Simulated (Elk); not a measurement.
**HoSe: computed DOS**

```cif
data_structure
_symmetry_space_group_name_H-M 'P 1'
_symmetry_Int_Tables_number 1
_cell_length_a 4.0164
_cell_length_b 4.0164
_cell_length_c 4.0164
_cell_angle_alpha 60.000
_cell_angle_beta 60.000
_cell_angle_gamma 60.000
_cell_volume 45.81
loop_
_atom_site_label
_atom_site_type_symbol
_atom_site_fract_x
_atom_site_fract_y
_atom_site_fract_z
_atom_site_occupancy
Ho1 Ho 0.00000 0.00000 0.00000 1
Se1 Se 0.50000 0.50000 0.50000 1
```

The runs use the primitive cell with vectors (0.000, 2.840, 2.840), (2.840, 0.000, 2.840), (2.840, 2.840, 0.000) Å, to which the k mesh refers.

The cell comes from COD entry 9008648, which wasn't checked; take it as a given geometry.

Semilocal functionals without a Hubbard term describe localised f shells poorly; where the shell is localised, the real material differs.

Runs of this kind can end on a higher state of the open shell or of the magnetic order, so this needn't be the ground state of the method.

Spin–orbit coupling is left out, though it moves levels of the heavy atoms by tenths of an eV or more.

The calculation used Elk 11.2.3 with local patches, DFT, PBE, all-electron APW+lo, Dirac cores, scalar-relativistic bands.

Sampling and basis: a Γ-centred 9×9×9 k mesh, Fermi–Dirac smearing of 0.0544 eV, R·Kmax = 8 on the mean sphere radius, lmax = 10, spin-polarised from start moments Ho1 up, ending with a cell moment of 3.36 μB; no run of a second program bears this one out, and levels, gaps and moments can depend on Elk's basis and start.

States per eV and cell, averaged over 0.4 eV, from -6.7 to 5.9 eV, with energies (bin centres) from the Fermi level; empty bins are left out. The partial columns, the largest 4 alone, are parts inside the muffin-tin spheres by angular momentum, or the part between the spheres (interstitial), summed over atoms of an element and both spins.

```
E (eV)  spin-up  spin-down  Ho f  interstitial  Ho d  Se p
  -6.6     0.06       0.04  0.00          0.05  0.00  0.03
  -6.2     0.33       0.27  0.00          0.30  0.03  0.22
  -5.8     0.74       0.67  0.01          0.68  0.06  0.54
  -5.4     0.82       0.83  0.02          0.77  0.07  0.65
  -5.0     0.48       0.54  0.02          0.47  0.04  0.42
  -4.7     1.19       0.76  0.05          0.80  0.15  0.86
  -4.3     2.55       2.14  0.26          1.76  0.40  2.12
  -3.9     1.44       1.63  0.38          1.04  0.20  1.36
  -3.5     1.38       0.71  1.28          0.31  0.04  0.42
  -3.1     6.15       0.18  5.90          0.21  0.03  0.17
  -2.7     3.40       0.02  3.09          0.15  0.03  0.13
  -2.3     5.31       0.00  5.05          0.13  0.03  0.09
  -2.0     2.09       0.00  1.98          0.05  0.01  0.05
  -1.6     0.00       0.00  0.00          0.00  0.00  0.00
  -1.2     0.03       0.17  0.09          0.07  0.03  0.00
  -0.8     0.09       5.18  4.88          0.25  0.10  0.02
  -0.4     0.16       3.00  2.76          0.24  0.11  0.03
   0.0     0.23       4.62  4.20          0.39  0.17  0.04
   0.4     0.33       3.91  3.64          0.34  0.17  0.05
   0.7     0.45       1.89  1.65          0.36  0.23  0.05
   1.1     0.57       0.65  0.28          0.47  0.33  0.06
   1.5     0.63       0.68  0.16          0.57  0.40  0.08
   1.9     0.58       0.69  0.10          0.57  0.41  0.06
   2.3     0.56       0.57  0.05          0.49  0.42  0.04
   2.7     1.03       0.62  0.04          0.67  0.70  0.07
   3.1     1.46       1.17  0.05          1.04  1.11  0.13
   3.4     1.63       1.43  0.05          1.15  1.34  0.14
   3.8     1.39       1.57  0.04          1.05  1.37  0.14
   4.2     1.30       1.35  0.03          0.92  1.26  0.18
   4.6     1.42       1.31  0.03          0.91  1.35  0.19
   5.0     0.93       1.33  0.03          0.76  1.11  0.12
   5.4     0.62       0.95  0.02          0.57  0.68  0.08
   5.8     0.43       0.61  0.01          0.41  0.34  0.07
```

(1) Which of the resolved shells contributes most within 0.3 eV of the Fermi level?

(2) Where is the centre of the filled Ho f states between -15 eV and the top of the filled states?

## Answers

(1) Ho f, with 87 % of all states there; Ho d follows with 3 %.

(2) -2.02 eV from the Fermi level.

Cost: the Elk run behind this (2 atoms in its input) took 2.6 min on one thread (processor not recorded).
